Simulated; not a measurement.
**VFe: frozen-core PAW against all-electron methods**

```
V Fe
1.0
     2.91000    0.00000    0.00000
     0.00000    2.91000    0.00000
     0.00000    0.00000    2.91000
V Fe
1 1
Direct
  0.50000 0.50000 0.50000
  0.00595 0.00595 0.00595
```

Atom numbers follow the list: V1, Fe2.

The cell comes from COD entry 1522880, which wasn't checked; take it as a given geometry. The listed cell was then made from it by scaling, straining or moving an atom.

Other magnetic orders may lie lower; this is the state that the run reached.

Levels of theory: DFT, PBE, PAW with the program's default frozen-core files, scalar-relativistic; DFT, PBE, all-electron PAW with datasets made for the crystal, scalar-relativistic; DFT, PBE, all-electron LAPW, scalar-relativistic.

For PAW: a Γ-centred 11×11×11 k mesh, Fermi–Dirac smearing of 0.08 eV, cutoff 420 eV, spin-polarised from start moments V1 1.5, Fe2 3 μB. The crystal-made all-electron datasets (AE datasets) take a cutoff of 320 eV at this cell. LAPW targets a basis error of 0.25 meV/atom. The runs share mesh, smearing and spin set-up. Plane-wave (PAW) pressures include the program's estimate of the Pulay term.

Stress and pressure are positive in compression.

The change that made this cell: atom 2 (Fe) moved by (0.0173, 0.0173, 0.0173) Å.

```json
{"quantity": "pressure (GPa)", "PAW": "-5.61", "AE datasets": "-5.65", "LAPW": "-5.65"}
{"quantity": "force on V1, x (eV/Å)", "PAW": "0.065", "AE datasets": "0.066", "LAPW": "0.066"}
{"quantity": "force on Fe2, x (eV/Å)", "PAW": "-0.065", "AE datasets": "-0.066", "LAPW": "-0.066"}
{"quantity": "moment of the cell (μB)", "PAW": "0.809", "AE datasets": "0.813", "LAPW": "0.813"}
```

PAW's pressure differs from the LAPW value by +0.04 GPa.

Run times: 3 timed runs behind this (inputs of 2 atoms) needed 25 s to 2.9 min of wall time each, on one thread (processor not recorded). The program was a development build.
